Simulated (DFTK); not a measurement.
Here is a DFTK 0.8.2 calculation.

File run.jl:

```julia
using DFTK
using PseudoPotentialData
using Unitful, UnitfulAtomic
using LinearAlgebra, Printf
include("save.jl")
disable_threading()

# lattice vectors are the columns
lattice = austrip(1u"Å") * [          2.97         -1.485            0.0;
                      0.0   2.5720954492            0.0;
                      0.0            0.0           3.07]
symbols   = [:Cr, :B, :B]
positions = [[0.0, 0.0, 0.0],
             [0.6666666667, 0.3333333333, 0.5],
             [0.3333333333, 0.6666666667, 0.5]]
pseudopotentials = PseudoFamily("dojo.nc.sr.pbesol.v0_4_1.standard.upf")
elements = Dict(s => ElementPsp(s, pseudopotentials) for s in unique(symbols))
atoms    = [elements[s] for s in symbols]
magnetic_moments = [3.0, 0.0, 0.0]

build_model(lattice, positions; symmetries=true) =
    model_DFT(lattice, atoms, positions;
              functionals=PBEsol(),
              magnetic_moments,
              spin_polarization=:collinear,
              temperature=austrip(0.05u"eV"),
              smearing=Smearing.FermiDirac(),
              symmetries)
Ecut  = 47.0  # hartree
kgrid = [10, 10, 9]
tol   = 1e-6
to_GPa = ustrip(uconvert(u"GPa", 1u"hartree/bohr^3"))

model = build_model(lattice, positions)
basis = PlaneWaveBasis(model; Ecut, kgrid)
display(basis)
scfres = self_consistent_field(basis;
                               tol,
                               ρ=guess_density(basis, magnetic_moments),
                               nbandsalg=AdaptiveBands(model; n_bands_converge=16))
display(scfres.energies)
@printf "Fermi level: %.6f eV\n" ustrip(auconvert(u"eV", something(scfres.εF, NaN)))
forces = compute_forces_cart(scfres)
println("Forces (eV/Å)")
for (s, f) in zip(symbols, forces)
    @printf "%-3s %12.6f %12.6f %12.6f\n" s ustrip.(auconvert.(u"eV/Å", f))...
end
stress = compute_stresses_cart(scfres)
println("Stress (GPa)")
display(round.(stress * to_GPa; digits=4))
@printf "Total moment: %.4f μB\n" sum(spin_density(scfres.ρ)) * scfres.basis.dvol
println("Levels at the first k-point (eV): ", round.(ustrip.(auconvert.(u"eV", scfres.eigenvalues[1][1:scfres.n_bands_converge])); digits=4))
save_scf!(scfres; forces, stress)
```

Potentials or basis: dojo.nc.sr.pbesol.v0_4_1.standard.upf (PBEsol).

The run is started by

```console
$ julia --threads=1 run.jl  # save.jl only writes the numbers to a file and isn't shown; printed stress counts tension as positive; times include loading and compiling
```

Q: What does it give for the band gap on the k mesh?

A: None (metal or under the smearing width).

Q: Estimate the pressure.

A: -9.6 GPa.

Q: Estimate the absolute moment.

A: 1.44 μB per cell.

Q: What does it give for the net moment?

A: 1.33 μB per cell.

Stress tensor (GPa, compression positive):
```
 -7.79   0.00   0.00
  0.00  -7.79   0.00
  0.00   0.00 -13.13
```

Caveat: a cell with one magnetic atom can't hold antiferromagnetic order, which such compounds often take.

Cost: a run of the PBEsol single point behind this (3 atoms in its input) needed 4.1 min of wall time on one thread of Intel Xeon 6975P-C (Granite Rapids). The host was shared, so the time is rough.
